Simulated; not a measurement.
The computed numbers are results of PBE, scalar-relativistic (no spin polarisation) in a plane-wave PAW code at 420 eV, Γ-centred 8×8×8 mesh, 0.05 eV Gaussian smearing. The datasets are the program's generated set soft_2.

The calculation on SiX2, where X is one element, gave:

```yaml
Space_group: I-42d (No. 122)
Conventional_cell: a = 5.646 Å, b = 5.646 Å, c = 8.726 Å, α = 90.00°, β = 90.00°, γ = 90.00°
Volume: 23.18 Å³/atom
Band_gap: 3.26 eV
Smallest_direct_gap: 3.28 eV
Bader_charges: Si 2.50; X -1.25 e
Formation_energy_from_the_elements_0_K_uncorrected: -0.63 eV/atom
Bulk_modulus_Birch–Murnaghan: 23 GPa
Pressure_derivative_B0′: 4.8
```

Sites: Si on 4a, X on 8d.

Q: Which element is X?
A. S
B. Cl
C. P

A: A. X is S, so the compound is SiS2.

The chain of runs began from a cell as deposited in COD, expanded in volume.

Kohn–Sham gaps of semilocal functionals lie under measured ones, often by a third or more. The relaxed cell is 9 % larger in volume than the cell of this structure in the Crystallography Open Database (21.34 Å³/atom, 1965).

Wall time of the runs with 6 atoms in the input, where recorded: PBE fixed-volume relaxation (4 runs), 19 to 27 s each; PBE single point, 44 s. They ran on 4 threads of Arm Neoverse V1. This isn't a like-for-like benchmark. The hosts were shared, so the times are rough. The program was a development build.
